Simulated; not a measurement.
Theory: DFT PBE, scalar-relativistic, plane waves, PAW. Settings: cutoff 420 eV, Γ-centred meshes spaced at most about 0.3 Å⁻¹, and about 0.25 Å⁻¹ or finer for metals (2π included), Gaussian smearing. No spin polarisation.

These are static total energies at zero pressure.

Two relaxed structures of BiSe₂:

A.

```xyz
3
Lattice="4.6826 0.0000 0.0000 0.0000 4.6826 0.0000 0.0000 0.0000 3.9436" Properties=species:S:1:pos:R:3 pbc="T T T"
Bi    2.3413    2.3413    1.9718
Se    0.0000    2.3413    0.0000
Se    2.3413    0.0000    0.0000
```

B.

```xyz
6
Lattice="-2.5480 2.5480 8.6967 2.5480 -2.5480 8.6967 2.5480 2.5480 -8.6967" Properties=species:S:1:pos:R:3 pbc="T T T"
Bi    0.0000    0.0000    0.0000
Bi    0.0000    2.5480    4.3484
Se    0.0000    0.0000    3.0438
Se    0.0000    2.5480    7.3922
Se    0.0000    2.5480    1.3045
Se    0.0000    0.0000   14.3496
```

Task: Which is lower in energy, and by how much?

Result: B is lower, by 9 meV/atom. A has space group P4/mmm (No. 123), 28.8 Å³/atom and no gap on its mesh; B has the anatase type, space group I4_1/amd (No. 141), 37.6 Å³/atom and no gap. Counting Se atoms around Bi (those within 1.25 times the shortest such distance or 1.15 times the sum of covalent radii), A has Bi 8 and B has Bi 6. The lower one is the more open, so pressure narrows the difference. Even the lower one lies +0.04 eV/atom against the reference forms of the elements (uncorrected), so neither is stable at this level. In A, Bi has 8 Se at 3.06 Å; Se has 4 Bi at 3.06 Å and 4 Se at 3.31 Å. In B, Bi is surrounded by 4 Se at 2.86 Å and 2 Se at 3.04 Å; Se is surrounded by 2 Bi at 2.86 Å, 1 Bi at 3.04 Å and 2 Se at 3.09 Å. Both come from invented guesses. The lowest form computed isn't among them: it has space group C2/m (No. 12), 29.9 Å³/atom, is reached from a Materials Project cell and lies 0.34 eV/atom below the best shown.

For metals, differences of a few meV/atom aren't resolved. Spin–orbit coupling, which can matter for Bi, is left out. In P4/mmm an odd number of electrons in the primitive cell allows no gap without spin; a larger cell or a magnetic state could open one. Cells relaxed within their symmetry can be saddle points. Some candidate types were left out of the draw beforehand, so a known form may be missing.
